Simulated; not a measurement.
**TiNi: band structure with HSE03**

TiNi:

```
Ni Ti
1.0
     2.98807    0.00000    0.00000
     0.00000    2.98807    0.00000
     0.00000    0.00000    2.98807
Ni Ti
1 1
Direct
  0.00000 0.00000 0.00000
  0.50000 0.50000 0.50000
```

The cell comes from a database or a generator and needn't be the stable form of this composition.

```yaml
Program: an electronic-structure code
Task: band structure
Functional: HSE03
Potentials_or_basis: built-in PAW
Cutoff: "420 eV (not typed: the program's choice for these potentials)"
k_mesh: 5 × 5 × 5
Occupations: fermi-dirac, width 0.05 eV
Spin: collinear spin, ferromagnetic start
Starting_moments: "[1.0, 1.0] μB"
Path: "[[\"G\", \"X\", \"M\", \"G\", \"R\", \"X\"], [\"M\", \"R\"]]"
Points_for_each_segment_of_the_path: 4
```

```
Pressure               : 0.2 GPa
Band gap on the k mesh : none (metal or under the smearing width)
Net moment             : 0.00 μB per cell
Absolute moment        : 0.00 μB per cell
```

Levels at the corners of the path, in eV from the Fermi level:
Spin up:
```tsv
point	band 13	band 14	band 15	band 16	band 17	band 18
Γ	-2.37	-2.37	0.93	0.93	3.17	3.17
X	-2.51	-2.02	-0.72	-0.36	0.94	0.94
M	-1.68	-0.85	0.52	0.52	1.50	2.80
Γ	-2.37	-2.37	0.93	0.93	3.17	3.17
R	-2.40	-2.40	-1.67	-1.67	3.96	3.96
X	-2.51	-2.02	-0.72	-0.36	0.94	0.94
M	-1.68	-0.85	0.52	0.52	1.50	2.80
R	-2.40	-2.40	-1.67	-1.67	3.96	3.96
```
Spin down:
```tsv
point	band 11	band 12	band 13	band 14	band 15	band 16	band 17	band 18	band 19	band 20
Γ	-4.52	-2.37	-2.37	-2.37	0.93	0.93	3.17	3.17	3.17	9.52
X	-3.32	-2.51	-2.51	-2.02	-0.72	-0.36	0.94	0.94	2.71	4.64
M	-3.27	-3.27	-1.68	-0.85	0.52	0.52	1.50	2.80	2.80	3.86
Γ	-4.52	-2.37	-2.37	-2.37	0.93	0.93	3.17	3.17	3.17	9.52
R	-3.39	-2.40	-2.40	-2.40	-1.67	-1.67	3.96	3.96	7.36	8.76
X	-3.32	-2.51	-2.51	-2.02	-0.72	-0.36	0.94	0.94	2.71	4.64
M	-3.27	-3.27	-1.68	-0.85	0.52	0.52	1.50	2.80	2.80	3.86
R	-3.39	-2.40	-2.40	-2.40	-1.67	-1.67	3.96	3.96	7.36	8.76
```

Wall time 3 min on 2 threads of Intel(R) Xeon(R) Platinum 8259CL CPU @ 2.50GHz (Skylake/Cascade Lake), on a shared host, peak memory 0.88 GiB.

Caveat: the k mesh is coarse (spacing up to 0.42 Å⁻¹), so the values aren't converged, least of all with exact exchange; the magnetic or orbital state may not be the lowest; the PAW data sets come from PBE, with cores solved anew for the run's functional, which leaves a small shift of forces and pressure; the starting moments weren't kept; the thresholds are loose for stress.
